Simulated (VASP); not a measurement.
TlCl: relaxation of cell and atoms with r2SCAN

The system is TlCl.

```
CELL_PARAMETERS angstrom
0.00000 3.21955 3.21955
3.21955 0.00000 3.21955
3.21955 3.21955 0.00000
ATOMIC_POSITIONS crystal
Tl 0.00000 0.00000 0.00000
Cl 0.50000 0.50000 0.50000
```

The cell comes from a database or a generator and needn't be the stable form of this composition.

```yaml
Program: VASP 6.6.1
Task: relaxation of cell and atoms
Functional: r2SCAN
Potentials_or_basis: VASP PAW PBE potentials, release 64 (Tl_d, Cl)
Cutoff: 600 eV
k_mesh: 6 × 6 × 6
Occupations: gaussian, width 0.02 eV
Spin: no spin polarisation
Dipole_correction: no
Further_INCAR_settings: ALGO = Normal; EDIFF = 1e-07; IBRION = 2; EDIFFG = -0.005; NSW = 100; ISIF = 3
```

* Relaxed volume: 33.33 Å³/atom
* Relaxed cell: a = 4.551 Å, b = 4.551 Å, c = 4.551 Å, α = 60.00°, β = 60.00°, γ = 60.00°
* Space group after relaxing (to 0.05 Å): Fm-3m (No. 225)
* Energy gained by relaxing: 0.0 meV/atom
* Ionic steps: 2
* Pressure after relaxing: 0.0 GPa
* Band gap on the k mesh: 2.73 eV, direct

Final structure:
```cif
data_structure
_symmetry_space_group_name_H-M 'P 1'
_symmetry_Int_Tables_number 1
_cell_length_a 4.5510
_cell_length_b 4.5510
_cell_length_c 4.5510
_cell_angle_alpha 60.000
_cell_angle_beta 60.000
_cell_angle_gamma 60.000
_cell_volume 66.65
loop_
_atom_site_label
_atom_site_type_symbol
_atom_site_fract_x
_atom_site_fract_y
_atom_site_fract_z
_atom_site_occupancy
Tl1 Tl 0.00000 0.00000 0.00000 1
Cl1 Cl 0.50000 0.50000 0.50000 1
```

Levels at points of the mesh, in eV from the valence-band top:
```csv
k point,band 6,band 7,band 8,band 9,band 10,band 11,band 12,band 13,band 14
"(0.00, 0.00, 0.00)",-10.07,-3.96,-1.95,-1.95,-1.95,7.40,7.40,7.40,9.43
"(0.50, 0.00, 0.00)",-10.05,-5.08,-1.79,-1.79,0.00,2.73,5.21,5.21,9.71
"(0.50, 0.50, 0.00)",-9.96,-3.48,-3.15,-2.40,-2.40,5.33,6.69,6.69,6.78
```

Run time: 57 s on 1 thread of Intel(R) Xeon(R) 6975P-C (Granite Rapids) (shared host), peak memory 0.24 GiB.

Caveat: the PAW data sets were made with another functional, which shifts forces and pressure a little; spin-orbit coupling is left out, which as a rule narrows the gap of such compounds by several tenths of an eV. r2SCAN opens gaps a little over a GGA but as a rule still falls short of measured ones.
